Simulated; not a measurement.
# BN: from bands to localised orbitals

Aim: build maximally localised Wannier functions for BN from several sets of trial orbitals, and check spreads and centres, and how well the models interpolate the bands. The runs, in order: PBE, anion s p, 9×9×4; PBE, anion s p, 6×6×2; PBE, anion s p, 12×12×4; PBE, anion p, 9×9×4; r2SCAN, anion s p, 9×9×4; r2SCAN, anion p, 9×9×4; HSE06, anion s p, 9×9×4 (level, trial orbitals, Wannier mesh).

The COD entry's cell or inner coordinates are ideal or old and differ from later refinements, so a difference from it is no clean test against experiment.

Method: plane waves, PAW.

### Step 1. The system as given

Symmetry: P6_3/mmc, No. 194, hexagonal system. The conventional cell has a = 2.501 Å, b = 2.501 Å, c = 6.524 Å, α = 90.00°, β = 90.00°, γ = 120.00°. B (site symmetry -6m2) has 3 N at 1.44 Å in its first shell of neighbours. N (site symmetry -6m2) is surrounded by 3 B at 1.44 Å.

As a file:

```
B N
1.0
     2.50058    0.00000    0.00000
    -1.25029    2.16557    0.00000
     0.00000    0.00000    6.52364
B N
2 2
Direct
  0.33333 0.66667 0.25000
  0.66667 0.33333 0.75000
  0.33333 0.66667 0.75000
  0.66667 0.33333 0.25000
```

The cell was relaxed beforehand with r2SCAN+rVV10; those runs aren't shown.

### Step 2. PBE, anion s p, 9×9×4

input.yaml

```yaml
crystal:
  lattice:
    - [2.5005826042, 0.0, 0.0]
    - [-1.2502913021, 2.1655680595, 0.0]
    - [0.0, 0.0, 6.5236361402]
  atoms:
    - { symbol: B, position: [0.3333333333, 0.6666666667, 0.25] }
    - { symbol: B, position: [0.6666666667, 0.3333333333, 0.75] }
    - { symbol: "N", position: [0.3333333333, 0.6666666667, 0.75] }
    - { symbol: "N", position: [0.6666666667, 0.3333333333, 0.25] }
kpoints:
  mp_grid: { grid: [9, 9, 4] }
  band_path:
    path:
      - [[0.0, 0.0, 0.0], [0.5, 6.732600013104e-17, 0.0], [0.3333333333333, 0.3333333333333, 0.0], [0.0, 0.0, 0.0], [0.0, 0.0, 0.5], [0.5, 6.732600013104e-17, 0.5], [0.3333333333333, 0.3333333333333, 0.5], [0.0, 0.0, 0.5]]
      - [[0.5, 6.732600013104e-17, 0.5], [0.5, 6.732600013104e-17, 0.0]]
      - [[0.3333333333333, 0.3333333333333, 0.5], [0.3333333333333, 0.3333333333333, 0.0]]
    npoints: 10
hamiltonian:
  xc: pbe
scf:
  occupations: { method: fixed }
  n_extra_bands: 6
output:
  forces: false
  stress: false
  eigenvalues: true
  wannier:
    kmesh: [9, 9, 4]
    projections: [{ species: "N", l: s, shell: 2 }, { species: "N", l: p, shell: 2 }]
    minimise: true
    write_hr: true
    conv_tol: 1.0e-08
    max_iter: 3000
  write_density: true
  write_potential: true
  elf: true
  volumetric_format: npy
```

Run with:

```console
> dft run input.yaml --threads 4 --pin off --max-ram 3686MiB --backend cpu --events-out ev --progress --plain --runs-dir out
```

After this run come: PBE, anion s p, 6×6×2; PBE, anion s p, 12×12×4; PBE, anion p, 9×9×4; r2SCAN, anion s p, 9×9×4; r2SCAN, anion p, 9×9×4; HSE06, anion s p, 9×9×4.

Q: Predict the results of all the runs planned. Wanted: total spread, PBE, anion s p, 9×9×4; total spread, PBE, anion s p, 6×6×2; total spread, PBE, anion s p, 12×12×4; total spread, PBE, anion p, 9×9×4; total spread, r2SCAN, anion s p, 9×9×4; total spread, r2SCAN, anion p, 9×9×4; total spread, HSE06, anion s p, 9×9×4; centres of the first set.

As calculated:

| quantity | value |
| --- | --- |
| total spread, PBE, anion s p, 9×9×4 | 6.26 Å² over 8 functions |
| total spread, PBE, anion s p, 6×6×2 | 6.00 Å² over 8 functions |
| total spread, PBE, anion s p, 12×12×4 | 6.33 Å² over 8 functions |
| total spread, PBE, anion p, 9×9×4 | 6.90 Å² over 6 functions |
| total spread, r2SCAN, anion s p, 9×9×4 | 6.15 Å² over 8 functions |
| total spread, r2SCAN, anion p, 9×9×4 | 6.76 Å² over 6 functions |
| total spread, HSE06, anion s p, 9×9×4 | 6.08 Å² over 8 functions |
| centres of the first set | 0.22 to 0.52 Å from the nearest atom |

**Reading.** With PBE, anion s p, 9×9×4 the 8 functions move off the atoms, with a mean spread of 0.78 Å²; 83 % of the total is gauge invariant. The total spread goes from 6.00 Å² on 6×6×2 to 6.33 Å² on 12×12×4: finite differences in k understate it on coarse meshes, while the largest miss of a band goes from 0.05 to 0.00 eV. On one set and mesh the functional gives 6.26 (PBE), 6.15 (r2SCAN), 6.08 (HSE06) Å².

**Sources of the measured values.**

Q: Is the gap direct or indirect, and at what energy does it appear?

A: In bulk crystals it is indirect. Photoluminescence at 8 K from crystals grown at high pressure and temperature shows phonon-assisted lines at 5.76, 5.79, 5.86 and 5.89 eV, which the authors take as proof of an indirect gap [3]. Reflectance of a bulk crystal at 10 K has a maximum at 6.1 eV, assigned to direct excitons [6]. A film laid down on sapphire by pulsed laser deposition absorbs most strongly near 214 nm at room temperature, and a Tauc plot was read as a direct gap of about 5.95 eV [8]. That reading is doubtful as a band gap, since the Tauc construction assumes band-to-band absorption without excitonic effects and the edge here is strongly excitonic. An exciton lies below the quasiparticle gap of its own kind, direct or indirect, by its binding energy, some tenths of an eV, and the phonon-assisted lines lie lower still by the energy of the emitted phonon.

Q: How wide are the valence bands?

A: Angle-resolved photoemission at 25 K, on a bulk-like flake exfoliated onto Nb-doped TiO₂, gives 6.8 eV for the π band and 19.4 eV for the π and σ bands together [5].

Q: What are the zone-centre phonon frequencies?

A: The high-frequency in-plane E₂g Raman mode lies at 1366.6 ± 0.2 cm⁻¹ as a mean over six bulk crystals [1], and at 1365.46 ± 0.04 cm⁻¹ in a floating-zone crystal of natural isotopic composition at 295 K [2]. The difference of 1.1 cm⁻¹ exceeds both stated errors and may come from spectrometer calibration. The interlayer shear mode of the same floating-zone crystal is at 51.78 ± 0.09 cm⁻¹ [2]. The infrared-active in-plane E₁u TO mode, fitted to room-temperature reflectance of three epitaxial films on sapphire between 8 and 60 nm thick, falls between 1367.15 and 1368.66 cm⁻¹ [7]; strain may contribute to this spread.

Q: How strongly do the layers bind?

A: Force microscopy on small mesas in ambient air at room temperature gives a cohesion energy of 0.326 ± 0.026 J/m² when the layers are pulled apart and 0.372 ± 0.015 J/m² when they are sheared [4]. The authors suggest that a little friction raises the shear result [4]. The first value is therefore the better one to set beside a calculated interlayer binding energy.

Q: What does pressure do?

A: Earlier work quoted in [3] found that the absorption edge moves down by 36 ± 1 meV/GPa up to 2.3 GPa. Other earlier measurements, also quoted there, show the high- and low-frequency E₂g modes rising by about 4 and 5 cm⁻¹/GPa between 0 and 11 GPa, and place the change to wurtzite BN near 13 GPa [3]. That pressure probably marks a kinetic onset on compression, so it is not a test of the enthalpy crossing between the two phases.

Sources

[1] "Raman Signature and Phonon Dispersion of Atomically Thin Boron Nitride" (2020, arXiv:2008.01656)
[2] "Growth of hexagonal BN crystals by traveling-solvent floating zone" (2024, arXiv:2412.17195)
[3] "Spontaneous emission of color centers at 4eV in hexagonal boron nitride under hydrostatic pressure" (2019, arXiv:1905.07985)
[4] "Direct measurements of interfacial adhesion in 2D materials and van der Waals heterostructures in ambient air" (2020, doi:10.1038/s41467-020-19411-7)
[5] "Electronic Structure of Exfoliated and Epitaxial Hexagonal Boron Nitride" (2018, arXiv:1807.11252)
[6] "Direct band-gap crossover in epitaxial monolayer boron nitride" (2019, doi:10.1038/s41467-019-10610-5)
[7] "Temperature induced giant shift of phonon energy in epitaxial boron nitride layers" (2022, arXiv:2204.12905)
[8] "Unidirectional domain growth of hexagonal boron nitride thin films" (2022, arXiv:2208.09469)

Timing: 7 timed runs behind this (inputs of 4 atoms) took 0.87 s to 1.9 min of wall time each (median 1.9 s), on 4 threads of Arm Neoverse V2. The hosts were shared, and the program was a development build.
